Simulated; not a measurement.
Notes on TiPbO3

```
CELL_PARAMETERS angstrom
4.01145 0.00000 4.07827
0.00000 4.01145 0.00000
4.01145 0.00000 -4.07827
ATOMIC_POSITIONS crystal
Pb 0.00000 0.00000 0.00000
Pb 0.50000 0.00000 0.50000
Ti 0.01150 0.50000 0.48850
Ti 0.51150 0.50000 0.98850
O 0.28050 0.50000 0.21950
O 0.78050 0.50000 0.71950
O 0.03150 0.00000 0.46850
O 0.53150 0.00000 0.96850
O 0.28150 0.50000 0.71850
O 0.78150 0.50000 0.21850
```

Single point with PBE, with U_eff = 5.79 eV on Ti d (all-electron-ortho-atomic projectors), collinear spin. Cutoff 420 eV, PAW datasets, 3×5×3 Γ-centred k mesh, methfessel-paxton filling (width 0.074 eV).

The state carries no moments; the state need not be the lowest.

Stress: The pressure is -4.2 GPa (compression positive), so with the atoms held at these fractions the cell would first shrink.
Electronic structure: The gap is 2.54 eV, indirect or between spins (the least direct gap found is 2.55 eV). A semilocal functional usually gives too small a gap.
Band edges: Within 0.7 eV of the edges, the states project mainly on O p (87 %) below the gap and on Ti d (86 %) above it.
Contacts: Ti–O at 1.88 Å: least valence density 0.87 e/Å³ and ELF 0.26 there. Pb–O at 2.68 Å: least valence density 0.21 e/Å³ and ELF 0.13 there, a closed-shell (ionic or weak) contact. These are pseudo-fields; inside the PAW spheres they differ from the all-electron ones.
Forces: The largest is on Pb1 (and as large on other atoms): 0.26 eV/Å, components (0.00, 0.00, -0.26). It makes 48° with the line to a nearest neighbour, O7 at 2.68 Å.

Origin: a database entry at a rescaled volume. Caveats: the input typed no starting moments; no spin-orbit coupling, which can shift this gap by tenths of an eV; the mesh misses a band edge that the path finds.

Run time: the run behind this (10 atoms in its input) took 25 s of wall time on 2 threads (processor not recorded). The program was a development build.
